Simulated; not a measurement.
# LaGe3Rh (I4mm): equation of state with a fit from a Python script

Where is the equilibrium volume of LaGe3Rh (I4mm), and how stiff is it? Aim: an equation of state with a fit, for LaGe3Rh (I4mm), run from a script.

Program: an electronic-structure code, driven from Python. Level of theory: DFT PBEsol, plane waves, PAW. These are calculated values, not measurements.

### 1 Starting point

It takes space group I4mm (No. 107, tetragonal). The conventional cell has a = 4.432 Å, b = 4.432 Å, c = 10.101 Å, α = 90.00°, β = 90.00°, γ = 90.00°. Around La (site symmetry 4mm) lie 12 Ge at 3.23 to 3.46 Å and 5 Rh at 3.43 to 3.53 Å. Around Ge (site symmetry 2mm) lie 2 Rh at 2.45 Å and 2 Ge at 2.73 Å. Around Ge (site symmetry 4mm) lie 1 Rh at 2.41 Å and 4 Ge at 2.73 Å. Around Rh (site symmetry 4mm) lie 5 Ge at 2.41 to 2.45 Å.

No structure file is read: the coordinates are typed or built in the script.

### 2 Script

lage3rh_eos.py reads:

```python
import dft
import numpy as np
from scipy.optimize import curve_fit

vectors0 = np.array([
    [-2.216095, 2.216095, 5.050653],
    [2.216095, -2.216095, 5.050653],
    [2.216095, 2.216095, -5.050653],
])
sites = [
    ('La', [0.578684, 0.578684, 0.0]),
    ('Ge', [0.341925, 0.841925, 0.5]),
    ('Ge', [0.841925, 0.341925, 0.5]),
    ('Ge', [0.000379, 0.000379, 0.0]),
    ('Rh', [0.238879, 0.238879, 0.0]),
]


def on_lattice(cell):
    crystal = dft.Crystal(lattice=dft.Lattice.of(cell))
    for symbol, position in sites:
        crystal = crystal.atom(symbol, position)
    return crystal

def vinet(v, e0, v0, b0, b1):
    eta = (v / v0) ** (1 / 3)
    return e0 + 2 * b0 * v0 / (b1 - 1) ** 2 * (2 - (5 + 3 * b1 * (eta - 1) - 3 * eta) * np.exp(-1.5 * (b1 - 1) * (eta - 1)))


def main() -> None:
    volumes, energies, pressures = [], [], []
    for scale in np.linspace(0.92, 1.08, 7):
        cell = vectors0 * scale ** (1 / 3)
        calculation = (
            on_lattice(cell).calculation()
            .functional(dft.Functional.PBESOL)
            .pseudopotentials('paw')
            .basis(17 * dft.Ha)
            .occupations('cold')
            .kpoints(9, 9, 9)
            .stress()
        )
        data = calculation.run().report
        volumes.append(abs(np.linalg.det(cell)) / len(sites))
        energies.append(data['free_energy_ev'] / len(sites))
        pressures.append(np.trace(data['stress_gpa']) / 3)
        print(f'V = {volumes[-1]:8.4f} A^3/atom  F = {energies[-1]:.5f} eV/atom  P = {pressures[-1]:8.3f} GPa')

    guess = (min(energies), volumes[int(np.argmin(energies))], 0.5, 4.5)
    (e0, v0, b0, b1), _ = curve_fit(vinet, np.array(volumes), np.array(energies), p0=guess, maxfev=20000)
    print(f'Vinet fit: V0 = {v0:.4f} A^3/atom, B0 = {160.21766 * b0:.1f} GPa, B1 = {b1:.2f}')
    print('largest residual', round(1000 * float(np.abs(vinet(np.array(volumes), e0, v0, b0, b1) - energies).max()), 3), 'meV/atom')


if __name__ == '__main__':
    main()
```

### 3 The input behind the calls

The engine receives this input (first run):

```yaml
crystal:
  lattice:
    - [-2.155349234839476, 2.155349234839476, 4.9122086729087435]
    - [2.155349234839476, -2.155349234839476, 4.9122086729087435]
    - [2.155349234839476, 2.155349234839476, -4.9122086729087435]
  atoms:
    - { symbol: La, position: [0.578684, 0.578684, 0.0] }
    - { symbol: Ge, position: [0.341925, 0.841925, 0.5] }
    - { symbol: Ge, position: [0.841925, 0.341925, 0.5] }
    - { symbol: Ge, position: [0.000379, 0.000379, 0.0] }
    - { symbol: Rh, position: [0.238879, 0.238879, 0.0] }
basis:
  ecutwfc: 462.593566181796
kpoints:
  mp_grid:
    grid: [9, 9, 9]
hamiltonian:
  xc: pbesol
  pseudopotentials:
    kind: paw
scf:
  occupations:
    method: cold
output:
  stress: true
```

### 4 The run

Command:

```bash
$ python lage3rh_eos.py
```

What it wrote:

```text
V =  18.2559 A^3/atom  F = -5052.89402 eV/atom  P =    8.027 GPa
V =  18.7850 A^3/atom  F = -5052.91364 eV/atom  P =    3.954 GPa
V =  19.3142 A^3/atom  F = -5052.92078 eV/atom  P =    0.462 GPa
V =  19.8433 A^3/atom  F = -5052.91724 eV/atom  P =   -2.530 GPa
V =  20.3725 A^3/atom  F = -5052.90454 eV/atom  P =   -5.093 GPa
V =  20.9016 A^3/atom  F = -5052.88401 eV/atom  P =   -7.285 GPa
V =  21.4308 A^3/atom  F = -5052.85677 eV/atom  P =   -9.156 GPa
Vinet fit: V0 = 19.3909 A^3/atom, B0 = 115.8 GPa, B1 = 4.64
largest residual 0.003 meV/atom
```

Run time: 3.7 min. Hardware: 1 thread of Arm Neoverse V1, shared host; peak memory 0.67 GiB.

### 5 Inputs of later runs

The engine's inputs for some of the other runs:

Run 4, against run 1:

```diff
@@ -3,3 +3,3 @@
-    - [-2.155349234839476, 2.155349234839476, 4.9122086729087435]
-    - [2.155349234839476, -2.155349234839476, 4.9122086729087435]
-    - [2.155349234839476, 2.155349234839476, -4.9122086729087435]
+    - [-2.216095, 2.216095, 5.050653]
+    - [2.216095, -2.216095, 5.050653]
+    - [2.216095, 2.216095, -5.050653]
```

Run 6, against run 1:

```diff
@@ -3,3 +3,3 @@
-    - [-2.155349234839476, 2.155349234839476, 4.9122086729087435]
-    - [2.155349234839476, -2.155349234839476, 4.9122086729087435]
-    - [2.155349234839476, 2.155349234839476, -4.9122086729087435]
+    - [-2.254811891291572, 2.254811891291572, 5.138891808874371]
+    - [2.254811891291572, -2.254811891291572, 5.138891808874371]
+    - [2.254811891291572, 2.254811891291572, -5.138891808874371]
```

Run 7, against run 1:

```diff
@@ -3,3 +3,3 @@
-    - [-2.155349234839476, 2.155349234839476, 4.9122086729087435]
-    - [2.155349234839476, -2.155349234839476, 4.9122086729087435]
-    - [2.155349234839476, 2.155349234839476, -4.9122086729087435]
+    - [-2.273681487330297, 2.273681487330297, 5.181897087006299]
+    - [2.273681487330297, -2.273681487330297, 5.181897087006299]
+    - [2.273681487330297, 2.273681487330297, -5.181897087006299]
```

### 6 What each run gave

One row for each of the 7 runs:

| run | volume (Å³/atom) | energy from run 3 (meV/atom) | pressure (GPa) | SCF cycles | CPU time (s) |
| --- | --- | --- | --- | --- | --- |
| 1 | 18.256 | 26.76 | 8.03 | 8 | 29 |
| 2 | 18.785 | 7.14 | 3.95 | 8 | 29 |
| 3 | 19.314 | 0.00 | 0.46 | 7 | 28 |
| 4 | 19.843 | 3.54 | -2.53 | 7 | 29 |
| 5 | 20.372 | 16.24 | -5.09 | 8 | 33 |
| 6 | 20.902 | 36.77 | -7.29 | 8 | 33 |
| 7 | 21.431 | 64.00 | -9.16 | 8 | 34 |

Energies are free energies F = E - TS of the smeared occupations. 

### 7 Outcome

| quantity | value |
| --- | --- |
| runs compared | 7 |
| range of energy | 64.00 meV/atom |
| lowest point, volume (Å³/atom) | 19.314 |
| equilibrium volume (fit) | 19.39 Å³/atom |
| bulk modulus (fit) | 116 GPa |

A third-order Birch-Murnaghan fit through the 7 points (the script's own form differs a little) has its minimum at 19.39 Å³ an atom, 2.3 % below the typed cell, with a bulk modulus of 116 GPa and dB/dP = 4.7. From that minimum the energy rises by 26.9 meV an atom on the compressed side and 64.1 meV on the expanded side. Shape and fractional positions are held along the curve, so the bulk modulus is an upper value where they are free to relax. Pressure is positive in compression. This cell is a computed structure, which may not be the phase found in nature.
